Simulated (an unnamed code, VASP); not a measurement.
**AlCu3: VASP beside the unnamed code**

The input POSCAR:

```
AlCu3
1.0
    3.5554993212      0.0000000000      0.0000000000
    0.0000000000      3.5554993212      0.0000000000
    0.0000000000      0.0000000000      3.5554993212
Al Cu
1 3
Direct
    0.0000000000      0.0000000000      0.0000000000
    0.5000000000      0.5000000000      0.0000000000
    0.5000000000      0.0000000000      0.5000000000
    0.0000000000      0.5000000000      0.5000000000
```

Contents of INCAR.step1:

```
PREC = Accurate
ENCUT = 520
ISMEAR = 0
SIGMA = 0.1
LREAL = False
LASPH = True
NELM = 100
NBANDS = 26
GGA = PE
ALGO = Normal
EDIFF = 1E-4
LWAVE = True
LCHARG = False
```

The input INCAR.step2:

```
PREC = Accurate
ENCUT = 520
EDIFF = 1E-7
ISMEAR = 0
SIGMA = 0.1
LREAL = False
LASPH = True
NELM = 100
ALGO = Normal
ISIF = 2
LWAVE = False
LCHARG = False
METAGGA = R2SCAN
LMIXTAU = True
NBANDS = 26
ISTART = 1
```

File KPOINTS:

```
Automatic mesh
0
Gamma
  12 12 12
```

Input for the unnamed code:

```yaml
crystal:
  lattice:
    - [3.5554993212, 0.0, 0.0]
    - [0.0, 3.5554993212, 0.0]
    - [0.0, 0.0, 3.5554993212]
  atoms:
    - { symbol: Al, position: [0.0, 0.0, 0.0] }
    - { symbol: Cu, position: [0.5, 0.5, 0.0] }
    - { symbol: Cu, position: [0.5, 0.0, 0.5] }
    - { symbol: Cu, position: [0.0, 0.5, 0.5] }
basis:
  ecutwfc: 500
kpoints:
  mp_grid: { grid: [12, 12, 12] }
hamiltonian:
  xc: r2scan
scf:
  occupations: { method: gaussian, width: 0.1 }
output:
  forces: true
  stress: true
  eigenvalues: true
```

Alike in both runs: task single point; functional r2SCAN; k mesh 12 × 12 × 12; occupations gaussian, width 0.1 eV; no spin polarisation.

|  | VASP | unnamed code |
| --- | --- | --- |
| version | VASP 6.6.1 | unnamed code |
| potentials or method | VASP PAW PBE potentials, release 64 (Al, Cu) | scalar-relativistic, plane waves, PAW |
| plane-wave cutoff (eV) | 520 | 500 |
| valence electrons in the cell | 36 | 60 |

The unnamed code gave:

| Quantity | Value |
| --- | --- |
| gap on the k mesh at the Fermi level (eV) | none |
| pressure (GPa) | 12.9 |

**Question.** Estimate VASP's values.

**Answer.** gap on the k mesh at the Fermi level (eV): none; pressure (GPa): 13.1.

A gap of «none» marks a metal or a gap that the smearing closes. The two sets of potentials don't hold the same shells in valence.

Caveats: the PAW data sets were made with another functional, which shifts forces and pressure a little (VASP).

Run times:

|  | VASP | unnamed code |
| --- | --- | --- |
| wall time | not given | 21 s |
| run on | 1 core | 1 thread |
| processor | AMD EPYC 7R13 (Zen 3) | not recorded |
| launch command | `mpirun -np 1 vasp_std > vasp.out` | `dft run input.yaml --threads 1 --pin off --max-ram 1331MiB --backend cpu --events-out ev --progress --plain --runs-dir out` |

Each time is that of a single run on a host shared with other jobs, which can slow it. A run may also have computed things that aren't shown. The unnamed code was a development build.
